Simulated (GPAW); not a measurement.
TiSe2:

```
Se Ti
1.0
     3.53600    0.00000    0.00000
    -1.76800    3.06227    0.00000
     0.00000    0.00000    6.00400
Se Ti
2 1
Direct
  0.66667 0.33333 0.74480
  0.33333 0.66667 0.25520
  0.00000 0.00000 0.00000
```

| Quantity | Value |
| --- | --- |
| Program | GPAW 26.7.0 |
| Task | relaxation of cell and atoms |
| Functional | revPBE |
| Dispersion | D3 |
| Potentials or basis | the program's PAW data sets (release 1.2.1) made for this functional |
| Cutoff | 600 eV |
| Basis | pw |
| k mesh | 6 × 6 × 3 |
| Occupations | fermi-dirac, width 0.05 eV |
| Spin | no spin polarisation |

At the start: pressure 1.4 GPa; volume 21.67 Å³/atom.

Task: How do energy, volume and symmetry change on relaxing?

Result: Over 7 steps the energy falls by 2.2 meV/atom and the volume is 21.89 Å³/atom (+1.0 %); space group P-3m1 (No. 164, to 0.05 Å).

The path:
```tsv
step	energy change (eV)	largest force (eV/Å)	pressure (GPa)	volume (Å³)
1	0.0000	0.2193	1.45	65.01
2	-0.0022	0.1701	1.17	65.14
3	-0.0050	0.0831	0.68	65.37
4	-0.0065	0.0223	0.08	65.67
5	-0.0065	0.0219	0.08	65.67
6	-0.0065	0.0208	0.08	65.67
7	-0.0065	0.0193	0.08	65.68
```

Final structure:
```yaml
crystal:
  lattice:
    - [3.54716, 0.00000, 0.00000]
    - [-1.77358, 3.07193, 0.00000]
    - [0.00000, 0.00000, 6.02722]
  atoms:
    - { symbol: Se, position: [0.66667, 0.33333, 0.74306] }
    - { symbol: Se, position: [0.33333, 0.66667, 0.25694] }
    - { symbol: Ti, position: [0.00000, 0.00000, 0.00000] }
```

Caveat: the real-space grid changes only in steps as the cell moves.

Time and hardware: the revPBE+D3 cell relaxation behind this (3 atoms in its input) took 1.7 min (wall time) on one thread of Arm Neoverse V1. The host was shared, so the time is rough.
